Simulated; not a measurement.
## InRh: electron density at the nuclei under pressure

```yaml
crystal:
  lattice:
    - [3.20968, 0.00000, 0.00000]
    - [0.00000, 3.20968, 0.00000]
    - [0.00000, 0.00000, 3.20968]
  atoms:
    - { symbol: In, position: [0.00000, 0.00000, 0.00000] }
    - { symbol: Rh, position: [0.50000, 0.50000, 0.50000] }
```

Atoms are numbered in the order listed.

Conventional cell: a = 3.210 Å, b = 3.210 Å, c = 3.210 Å, α = 90.00°, β = 90.00°, γ = 90.00°. In (atom 1) is surrounded by 8 Rh at 2.78 Å. Rh (atom 2) is surrounded by 8 In at 2.78 Å.

The cell is the one relaxed in the Materials Project (mp-899), not relaxed further here; entries there can be hypothetical.

No spin–orbit coupling, which matters for the heavy atoms here.

The calculation used an electronic-structure code, DFT, r2SCAN, all-electron PAW with datasets made for the crystal, scalar-relativistic.

The runs use a Γ-centred 11×11×11 k mesh, Fermi–Dirac smearing of 0.03 eV, cutoff 260 eV (chosen by the program for this cell), no spin polarisation.

The contact density is the mean electron density over the nuclear volume; its changes follow the s electrons' response to bonding and compression. Changes below are taken from the unscaled cell, where it is 1.13104e+06 e/Å³ at In1, 788599 e/Å³ at Rh2.

```csv
V/V(cell),P (GPa),Δρ(0) In1 (e/Å³),Δρ(0) Rh2 (e/Å³)
0.9500,8.9,?,?
1.0000,-0.8,0.00,0.00
1.0500,-8.0,-0.01,?
```

(1) Give the missing entry: row "0.9500", column "Δρ(0) In1 (e/Å³)".

(2) What belongs in the row "1.0500", column "Δρ(0) Rh2 (e/Å³)"?

(3) Give the missing entry: row "0.9500", column "Δρ(0) Rh2 (e/Å³)".

The datasets are made afresh for each cell, so very small changes are uncertain.

Results:

(1) 0.75.

(2) -2.68.

(3) 2.79.

Time and hardware: 3 timed runs behind this (inputs of 2 atoms) needed 14 to 22 s of wall time each, on one thread (processor not recorded). The program was a development build.
